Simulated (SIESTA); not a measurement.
**LaN in SIESTA: the effect of functional**

The system is LaN.

```
La N
1.0
     4.45848    0.00000    0.00000
     0.00000    4.45848    0.00000
     0.00000    0.00000    3.75611
La N
2 2
Direct
  0.00000 0.50000 0.73851
  0.50000 0.00000 0.26149
  0.00000 0.00000 0.00000
  0.50000 0.50000 0.00000
```

The cell comes from a database or a generator and needn't be the stable form of this composition.

Alike in all runs:

* Program: SIESTA 5.4.2
* Task: band structure
* Basis: DZP (energy shift 0.003 Ry; two zetas on semicore shells)
* Grid cutoff: 800 Ry
* Energy shift: 0.003 Ry
* k mesh: 6 × 6 × 7
* Occupations: fermi-dirac, width 0.05 eV
* Spin: no spin polarisation

```csv
functional,potentials or basis,gap on the mesh (eV),pressure (GPa),largest force (eV/Å)
LDA,PseudoDojo 0.4 standard (PBE and LDA files),?,?,?
PBEsol,PseudoDojo 0.4 standard (PBEsol files),1.08,3.7,0.57
AM05,PseudoDojo 0.4 standard (PBEsol files),1.09,4.0,0.54
BLYP,PseudoDojo 0.4 standard (PBE files),1.20,13.3,0.87
vdW-DF-cx,PseudoDojo 0.4 standard (PBE files),1.11,4.3,0.76
```

What does the run with functional LDA give?

gap on the mesh 1.04 eV; pressure 1.4 GPa; largest force 0.49 eV/Å.

Caveats: spin-orbit coupling is left out, which moves the levels of the heavy elements; the basis of atomic orbitals isn't converged, which shifts pressures, moduli and gaps; the potentials were made for another functional, which shifts forces and pressure (some runs).

A k mesh can miss the band edges.

Wall time of the runs with 4 atoms in the input: LDA band structure, 2.5 min; BLYP band structure, 6.1 min; AM05 band structure, 6.3 min; PBEsol band structure, 6.6 min; vdW-DF-cx band structure, 9.7 min. They ran on one thread of Arm Neoverse V1 or Intel Xeon at 2.5 GHz (Skylake/Cascade Lake). Launch command of the longest: `siesta < LaN.fdf > LaN.out 2>&1`. The times give a sense of scale, and aren't a controlled comparison. The hosts were shared with other jobs.
